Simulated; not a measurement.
The system is Zr2CN.

```
Zr N C
1.0
     1.64498    0.94973    5.37262
    -1.64498    0.94973    5.37262
     0.00000   -1.89946    5.37262
Zr N C
2 1 1
Direct
  0.25093 0.25093 0.25093
  0.74907 0.74907 0.74907
  0.50000 0.50000 0.50000
  0.00000 0.00000 0.00000
```

The cell comes from a database or a generator and needn't be the stable form of this composition.

* Program: an electronic-structure code
* Task: single point
* Functional: PBEsol
* Potentials or basis: built-in PAW
* Cutoff: 420 eV (not typed: the program's choice for these potentials)
* k mesh: 9 × 9 × 9
* Occupations: fermi-dirac, width 0.05 eV
* Spin: no spin polarisation

On this cell: pressure -5.9 GPa; largest force 0.088 eV/Å; band gap on the k mesh none (metal or under the smearing width).

The same run follows on a disturbed copy (atoms moved at random, drawn with an rms of 0.05 Å):

```
Zr N C
1.0
     1.64498    0.94973    5.37262
    -1.64498    0.94973    5.37262
     0.00000   -1.89946    5.37262
Zr N C
2 1 1
Cartesian
  0.0444 0.0132 4.0784
  -0.0440 0.0082 12.0939
  -0.0202 0.0209 8.0748
  0.0148 -0.0215 0.0452
```

Task: What does the disturbed cell give?

Result: The energy (extrapolated to zero smearing) moves by +8.7 meV/atom; pressure -5.4 GPa; largest force 0.567 eV/Å; band gap on the k mesh none (metal or under the smearing width).

Forces on the atoms (eV/Å):
```
Zr  -0.396 -0.155 -0.242
Zr   0.406 -0.109  0.381
N    0.193 -0.138  0.185
C   -0.204  0.403 -0.323
```

Stress tensor (GPa, compression positive):
```
-5.68  0.68  1.27
 0.68 -5.82  0.06
 1.27  0.06 -4.79
```

Caveats: the PAW data sets come from PBE, with cores solved anew for the run's functional, which leaves a small shift of forces and pressure.

Timing: of two timed runs behind this (PBEsol single point; inputs of 4 atoms), the shorter took 5.5 s of wall time and the longer 30 s, on one thread of Intel Xeon at 2.3 GHz. Launch command: `dft run input.yaml --threads 1 --pin off --max-ram 3584MiB --backend cpu --events-out ev --progress --plain --runs-dir out`. The hosts were shared with other jobs. The program was a development build.
